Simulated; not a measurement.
# Sr₂BIN₂: what each run costs

Cell: 24 atoms, space group P2_1/m, a = 10.284 Å, b = 4.224 Å, c = 13.246 Å, α = 90.00°, β = 90.87°, γ = 90.00°.

All runs are DFT with the program on 1 thread of Arm Neoverse V2 (aarch64; 8 cores open to the job, memory cap 3.0 GiB, no GPU), a shared host.

(1) Rank the runs by wall time, shortest first.
A. single point, PBE, 420 eV, 3×7×2 k-points, smearing 0.02 eV
B. single point at relaxed positions, r2SCAN, 500 eV, 3×7×2 k-points, smearing 0.02 eV
C. relaxation of the ions, PBE, 420 eV, 3×7×2 k-points, smearing 0.02 eV

## Answers

(1) A (1.7 min, 1.2 GiB), B (3.8 min, 2.3 GiB), C (5.5 min, 1.4 GiB).
